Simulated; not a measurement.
**Relaxation of TiOs**

Method: DFT PBEsol, scalar-relativistic, plane waves, PAW. (420 eV cutoff, 18×18×18 k-mesh, Gaussian smearing of 0.10 eV, no spin polarisation)

What was changed: biaxial strain in the a-b plane, c and atoms relaxed: +3.0 %.

Spin–orbit coupling is left out, which can shift energies with elements as heavy as these.

Command:

```bash
dft run input.yaml --threads 1 --pin off --max-ram 2560MiB --backend cpu --events-out ev --progress --plain --runs-dir out
```

Input:

```yaml
crystal:
  lattice:
    - [3.1539307715, 0.0, 0.0]
    - [0.0, 3.1539307715, 0.0]
    - [0.0, 0.0, 3.0069514734]
  atoms:
    - { symbol: Ti, position: [0.5, 0.5, 0.5] }
    - { symbol: Os, position: [0.0, 0.0, 0.0] }
basis:
  ecutwfc: 420
kpoints:
  mp_grid: { grid: [18, 18, 18] }
hamiltonian:
  xc: pbesol
scf:
  occupations: { method: gaussian, width: 0.1 }
output:
  forces: true
  stress: true
  eigenvalues: true
relax:
  adjacent_minimum: "off"
  f_tol: 0.008
  max_steps: 40
  cell: { stress_tol: 0.015, fix: [a, b, gamma] }
```

F is the free energy. Steps run on the plane waves of an earlier cell, but the last one, and at times one on the way, on a freshly chosen basis, so a repeated geometry can differ a little in energy. The held parts of the cell keep their stress, so P needn't end at zero.

Steps:

```tsv
step	F − F(1) (eV)	largest force component (eV/Å)	V (Å³/atom)	P (GPa)
1	0.0000	0.000	14.955	-9.73
2	0.0001	0.000	14.996	-10.38
3	0.0000	0.000	14.970	-9.97
4	0.0000	0.000	14.970	-9.97
```

Relaxed structure:

```
CELL_PARAMETERS angstrom
3.15393 0.00000 0.00000
0.00000 3.15393 0.00000
0.00000 0.00000 3.00992
ATOMIC_POSITIONS crystal
Ti 0.50000 0.50000 0.50000
Os 0.00000 0.00000 0.00000
```

The structure is tetragonal, space group P4/mmm (No. 123). Conventional cell: a = 3.154 Å, b = 3.154 Å, c = 3.010 Å, α = 90.00°, β = 90.00°, γ = 90.00°. Around Ti (site symmetry 4/mmm) lie 8 Os at 2.69 Å and 2 Ti at 3.01 Å. Around Os (site symmetry 4/mmm) lie 8 Ti at 2.69 Å and 2 Os at 3.01 Å.

The run converged. It took 73 s on 1 thread of Arm Neoverse V1, with other jobs on the host, peak memory 0.55 GiB.